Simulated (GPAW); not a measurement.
# HgS (F-43m) in GPAW: a series of runs, part 2 of 2

GPAW 26.7.0. The steps go on from the part before.

### 4 Band structure, PBE, spin-orbit coupling, no magnetisation

Contents of run.py:

```python
import numpy as np
from ase import Atoms
from ase.dft.bandgap import bandgap
from ase.io import write
from ase.units import GPa
from gpaw import GPAW, PW
from gpaw.spinorbit import soc_eigenstates

atoms = Atoms(['Hg', 'S'],
              cell=[[0.0, 2.92585, 2.92585],
                    [2.92585, 0.0, 2.92585],
                    [2.92585, 2.92585, 0.0]],
              scaled_positions=[[0.0, 0.0, 0.0],
                                [0.75, 0.75, 0.75]],
              pbc=True)

calc = GPAW(mode=PW(600),
            xc='PBE',
            kpts={'size': (6, 6, 6), 'gamma': True},
            occupations={'name': 'fermi-dirac', 'width': 0.05},
            nbands=18,
            convergence={'density': 1e-05, 'energy': 1e-05},
            maxiter=150,
            txt='gpaw.txt')
atoms.calc = calc
energy = atoms.get_potential_energy()
forces = atoms.get_forces()
stress = atoms.get_stress()
calc.write('gs.gpw')
write('result.traj', atoms)
print(f'Energy: {energy:.6f} eV')
print('Forces (eV/A):')
print(forces.round(4))
print('Stress (GPa):', (stress / GPa).round(3))
print('Fermi level:', round(calc.get_fermi_level(), 4), 'eV')
print(f'Gap: {bandgap(calc)[0]:.4f} eV, direct: {bandgap(calc, direct=True)[0]:.4f} eV')

path = atoms.cell.bandpath('GXWKGLUWLK,UX', npoints=80, eps=1e-4)
bs_calc = calc.fixed_density(kpts=path, symmetry='off', nbands=30,
                             convergence={'bands': 'CBM+6.0', 'eigenstates': 1e-6}, txt='bands.txt')
bs = bs_calc.band_structure()
bs.write('bs.json')
print(f'Gap on the path: {bandgap(bs_calc)[0]:.4f} eV')

soc = soc_eigenstates(bs_calc, theta=54.7, phi=45)
np.savetxt('soc_bands.dat', soc.eigenvalues(), fmt='%.4f')
mesh = soc_eigenstates('gs.gpw', theta=54.7, phi=45)
np.savetxt('soc_mesh.dat', mesh.eigenvalues(), fmt='%.4f')
print('Fermi level with spin-orbit coupling:', round(mesh.fermi_level, 4), 'eV')
```

Potentials or basis: GPAW PAW data sets (gpaw-data 1.2.1), pw.

Launch:

```sh
> OMP_NUM_THREADS=1 python run.py
```

gpaw.txt:

```text
__  _  _
 | _ |_)|_||  |
 |__||  | ||/\| - 26.7.0

Input parameters:
  mode=PW(ecut=600.0),
  convergence={'density': 1e-05, 'energy': 1e-05},
  kpts=MonkhorstPack(size=(6, 6, 6), gamma=True),
  maxiter=150,
  nbands=18,
  occupations=Occupations(name='fermi-dirac', width=0.05),
  xc=XC(name='PBE')

Diagonalizing LCAO Hamiltonian
Converting LCAO to pw mode

                     S

       Hg

Atoms  # Å, Bohr magnetons
|   | symbol |        x |        y |        z |    initial magnetic moments |
|---|--------|----------|----------|----------|-----------------------------|
| 0 |     Hg | 0.000000 | 0.000000 | 0.000000 | ( 0.0000,  0.0000,  0.0000) |
| 1 |      S | 4.388775 | 4.388775 | 4.388775 | ( 0.0000,  0.0000,  0.0000) |

Unit cell  # Å
| periodic |        x |        y |        z |  lengths |    angles |
|----------|----------|----------|----------|----------|-----------|
|      yes | 0.000000 | 2.925850 | 2.925850 | 4.137777 | 60.000000 |
|      yes | 2.925850 | 0.000000 | 2.925850 | 4.137777 | 60.000000 |
|      yes | 2.925850 | 2.925850 | 0.000000 | 4.137777 | 60.000000 |

Number of symmetries: 24
Symmetry operations  # r_c * U_cc + t_c -> r_c
|    | kind |            matrix            |
|----|------|------------------------------|
|  0 |  E   |  1, 0, 0,  0, 1, 0,  0, 0, 1 |
|  1 |  σ   |  1, 0, 0,  0, 0, 1,  0, 1, 0 |
|  2 |  σ   |  1, 0,-1,  0, 1,-1,  0, 0,-1 |
|  3 |  C3  |  1, 0,-1,  0, 0,-1,  0, 1,-1 |
|  4 |  C3  |  1,-1, 0,  0,-1, 1,  0,-1, 0 |
|  5 |  σ   |  1,-1, 0,  0,-1, 0,  0,-1, 1 |
|  6 |  σ   |  0, 1, 0,  1, 0, 0,  0, 0, 1 |
|  7 |  C3  |  0, 1, 0,  0, 0, 1,  1, 0, 0 |
|  8 |  C2  |  0, 1,-1,  1, 0,-1,  0, 0,-1 |
[... 149 lines left out ...]
|---------|-|-------------|-------|-------|
|iter:   1| |   -5.626781 | -0.08 |       |
|iter:   2| |   -5.541517 | -1.91 | -1.29 |
|iter:   3| |   -5.287582 | -1.58 | -1.34 |
|iter:   4| |   -5.301046 | -2.53 | -1.87 |
|iter:   5| |   -5.307480 | -3.11 | -2.24 |
|iter:   6| |   -5.308165 | -4.28 | -3.00 |
|iter:   7| |   -5.308259 | -4.91 | -3.57 |
|iter:   8| |   -5.308260c| -6.55 | -4.24 |
|iter:   9| |   -5.308260c| -7.46c| -4.89 |
|iter:  10| |   -5.308260c| -8.01c| -5.72c|

Converged in 10 steps
Energy contributions relative to reference atoms: (reference = -544013.398625)

Energy contributions:
  Kinetic:          33.650581
  Coulomb:         -28.050031
  Zero:             -2.111784
  External:          0.000000
  Xc:               -8.796519
  Entropy:          -0.001015
  Spinorbit:         0.000000
  ----------------------------
  Free energy:      -5.308767
  Extrapolated:     -5.308260

dipole moment: (-17.277808, -17.277808, -17.277808)  # |e|*Ang

Fermi level: 4.448
Eigenvalues  # (at kpt = [0.000, 0.000, 0.000])
| band index |      eig [eV] | occ [0-2] |
|------------|---------------|-----------|
|          0 |       -58.388 |     2.000 |
|        ... |               |           |
|          5 |        -2.789 |     2.000 |
|          6 |        -2.789 |     2.000 |
|          7 |        -1.908 |     2.000 |
|          8 |        -1.908 |     2.000 |
|          9 |         4.061 |     1.999 |
|         10 |         4.410 |     1.363 |
|         11 |         4.410 |     1.363 |
|         12 |         4.410 |     1.363 |
|         13 |        10.424 |     0.000 |
|         14 |        10.424 |     0.000 |
|         15 |        10.424 |     0.000 |
|         16 |        14.508 |     0.000 |
|         17 |        15.853 |     0.000 |

No gap
No difference between direct/indirect transitions

Forces  # eV/Ang
|       x |        y |       z |
|---------|----------|---------|
| 0.00000 |  0.00000 | 0.00000 |  # Hg   0
| 0.00000 | -0.00000 | 0.00000 |  # S    1

Stress tensor  # eV/Ang^3
|         x |         y |         z |
|-----------|-----------|-----------|
| -0.030113 |  0.000000 |  0.000000 |
|  0.000000 | -0.030113 |  0.000000 |
|  0.000000 |  0.000000 | -0.030113 |

# Writing to gs.gpw (mode='')
```

stdout:

```text
Energy: -5.308260 eV
Forces (eV/A):
[[ 0.  0.  0.]
 [ 0. -0.  0.]]
Stress (GPa): [-4.825 -4.825 -4.825  0.     0.     0.   ]
Fermi level: 4.4478 eV
Gap: 0.0000 eV, direct: 0.0000 eV
Gap on the path: 0.0000 eV
Fermi level with spin-orbit coupling: 4.4991 eV
```

Results:

```
Free energy             : -5.3088 eV
Pressure                : 4.8 GPa
Band gap on the k mesh  : 0.12 eV, direct
Band gap along the path : 0.04 eV, indirect (least direct gap 0.12 eV)
```

Levels at the corners of the path, in eV from the valence-band top:
| point | band 22 | band 23 | band 24 | band 25 | band 26 | band 27 |
| --- | --- | --- | --- | --- | --- | --- |
| Γ | -0.08 | -0.08 | -0.08 | 0.04 | 0.04 | 4.96 |
| X | -2.47 | -2.29 | -2.29 | 3.27 | 3.27 | 3.39 |
| W | -2.70 | -2.52 | -2.14 | 3.85 | 3.89 | 5.16 |
| K | -2.74 | -1.97 | -1.87 | 3.35 | 3.38 | 4.66 |
| Γ | -0.08 | -0.08 | -0.08 | 0.04 | 0.04 | 4.96 |
| L | -1.03 | -1.01 | -1.01 | 1.63 | 1.63 | 6.28 |
| U | -2.74 | -1.97 | -1.87 | 3.35 | 3.38 | 4.66 |
| W | -2.70 | -2.52 | -2.14 | 3.85 | 3.89 | 5.16 |
| L | -1.03 | -1.01 | -1.01 | 1.63 | 1.63 | 6.28 |
| K | -2.74 | -1.97 | -1.87 | 3.35 | 3.38 | 4.66 |
| U | -2.74 | -1.97 | -1.87 | 3.35 | 3.38 | 4.66 |
| X | -2.47 | -2.29 | -2.29 | 3.27 | 3.27 | 3.39 |

Caveat: spin-orbit coupling was added after a scalar SCF, so levels and gaps hold it while energy, forces, pressure and moments don't; this program's spin-orbit splittings come out too wide for heavy elements; the mesh misses the band edges, which the band path finds closer together.

### 5 Equation of state, PBE

Contents of run.py:

```python
import spglib
from ase import Atoms
from ase.eos import EquationOfState
from ase.io import Trajectory, read
from ase.units import GPa
from gpaw import GPAW, PW

atoms = read('HgS.cif')
cell, positions, numbers = spglib.find_primitive(
    (atoms.cell[:], atoms.get_scaled_positions(), atoms.numbers), symprec=1e-4)
atoms = Atoms(numbers, cell=cell, scaled_positions=positions, pbc=True)

traj = Trajectory('eos.traj', 'w')
volumes, energies = [], []
for x in [0.94, 0.96, 0.98, 1.0, 1.02, 1.04, 1.06]:
    a = atoms.copy()
    a.set_cell(atoms.cell * x**(1 / 3), scale_atoms=True)
    calc = GPAW(mode=PW(600),
                xc='PBE',
                kpts={'size': (6, 6, 6), 'gamma': True},
                occupations={'name': 'fermi-dirac', 'width': 0.05},
                nbands=18,
                convergence={'density': 1e-05, 'energy': 1e-05},
                maxiter=150,
                txt=f'eos-{x:.2f}.txt')
    a.calc = calc
    energies.append(a.get_potential_energy(force_consistent=True))
    volumes.append(a.get_volume())
    p = -a.get_stress()[:3].mean() / GPa
    calc.write(f'eos-{x:.2f}.gpw')
    traj.write(a)
    print(f'{x:.2f} {volumes[-1]:10.4f} A^3 {energies[-1]:14.6f} eV {p:9.3f} GPa', flush=True)

v0, e0, B = EquationOfState(volumes, energies, eos='birchmurnaghan').fit()
print(f'V0 = {v0:.4f} A^3, E0 = {e0:.6f} eV, B0 = {B / GPa:.2f} GPa')
```

Contents of HgS.cif:

```cif
data_HgS
_cell_length_a 5.85170000
_cell_length_b 5.85170000
_cell_length_c 5.85170000
_cell_angle_alpha 90.00000000
_cell_angle_beta 90.00000000
_cell_angle_gamma 90.00000000
_space_group_name_H-M_alt 'F-43m'
_space_group_name_Hall 'F -4 2 3'
_space_group_IT_number 216
loop_
_space_group_symop_operation_xyz
'x,y,z'
'y,-x,-z'
'-x,-y,z'
'-y,x,-z'
'x,-y,-z'
'y,x,z'
'-x,y,-z'
'-y,-x,z'
'z,x,y'
'-z,y,-x'
'z,-x,-y'
'-z,-y,x'
'-z,x,-y'
'z,y,x'
'-z,-x,y'
'z,-y,-x'
'y,z,x'
'-x,-z,y'
'-y,z,-x'
'x,-z,-y'
'-y,-z,x'
'x,z,y'
'y,-z,-x'
'-x,z,-y'
'x,y+1/2,z+1/2'
'y,-x+1/2,-z+1/2'
'-x,-y+1/2,z+1/2'
'-y,x+1/2,-z+1/2'
'x,-y+1/2,-z+1/2'
'y,x+1/2,z+1/2'
'-x,y+1/2,-z+1/2'
'-y,-x+1/2,z+1/2'
'z,x+1/2,y+1/2'
'-z,y+1/2,-x+1/2'
'z,-x+1/2,-y+1/2'
'-z,-y+1/2,x+1/2'
'-z,x+1/2,-y+1/2'
'z,y+1/2,x+1/2'
'-z,-x+1/2,y+1/2'
'z,-y+1/2,-x+1/2'
'y,z+1/2,x+1/2'
'-x,-z+1/2,y+1/2'
'-y,z+1/2,-x+1/2'
'x,-z+1/2,-y+1/2'
'-y,-z+1/2,x+1/2'
'x,z+1/2,y+1/2'
'y,-z+1/2,-x+1/2'
'-x,z+1/2,-y+1/2'
'x+1/2,y,z+1/2'
'y+1/2,-x,-z+1/2'
'-x+1/2,-y,z+1/2'
'-y+1/2,x,-z+1/2'
'x+1/2,-y,-z+1/2'
'y+1/2,x,z+1/2'
'-x+1/2,y,-z+1/2'
'-y+1/2,-x,z+1/2'
'z+1/2,x,y+1/2'
'-z+1/2,y,-x+1/2'
'z+1/2,-x,-y+1/2'
'-z+1/2,-y,x+1/2'
'-z+1/2,x,-y+1/2'
'z+1/2,y,x+1/2'
'-z+1/2,-x,y+1/2'
'z+1/2,-y,-x+1/2'
'y+1/2,z,x+1/2'
'-x+1/2,-z,y+1/2'
'-y+1/2,z,-x+1/2'
'x+1/2,-z,-y+1/2'
'-y+1/2,-z,x+1/2'
'x+1/2,z,y+1/2'
'y+1/2,-z,-x+1/2'
'-x+1/2,z,-y+1/2'
'x+1/2,y+1/2,z'
'y+1/2,-x+1/2,-z'
'-x+1/2,-y+1/2,z'
'-y+1/2,x+1/2,-z'
'x+1/2,-y+1/2,-z'
'y+1/2,x+1/2,z'
'-x+1/2,y+1/2,-z'
'-y+1/2,-x+1/2,z'
'z+1/2,x+1/2,y'
'-z+1/2,y+1/2,-x'
'z+1/2,-x+1/2,-y'
'-z+1/2,-y+1/2,x'
'-z+1/2,x+1/2,-y'
'z+1/2,y+1/2,x'
'-z+1/2,-x+1/2,y'
'z+1/2,-y+1/2,-x'
'y+1/2,z+1/2,x'
'-x+1/2,-z+1/2,y'
'-y+1/2,z+1/2,-x'
'x+1/2,-z+1/2,-y'
'-y+1/2,-z+1/2,x'
'x+1/2,z+1/2,y'
'y+1/2,-z+1/2,-x'
'-x+1/2,z+1/2,-y'
loop_
_atom_site_label
_atom_site_type_symbol
_atom_site_symmetry_multiplicity
_atom_site_Wyckoff_symbol
_atom_site_fract_x
_atom_site_fract_y
_atom_site_fract_z
_atom_site_occupancy
Hg1 Hg 4 a 0.0000000000 0.0000000000 0.0000000000 1
S1 S 4 c 0.2500000000 0.2500000000 0.2500000000 1
```

Launch:

```sh
> OMP_NUM_THREADS=1 python run.py
```

It converged, with:

```
Equilibrium volume : 27.13 Å³/atom (rough: see the caveat)
Bulk modulus       : 50 GPa (rough)
```

Energy against volume, from the lowest point:
| volume (Å³/atom) | energy (meV/atom) |
| --- | --- |
| 23.544 | 96.09 |
| 24.045 | 67.65 |
| 24.546 | 44.91 |
| 25.047 | 27.28 |
| 25.548 | 14.23 |
| 26.049 | 5.29 |
| 26.550 | 0.00 |

Caveat: the minimum lies near or beyond the end of the volumes run. The run has no spin-orbit coupling, so splittings on Hg are missing.
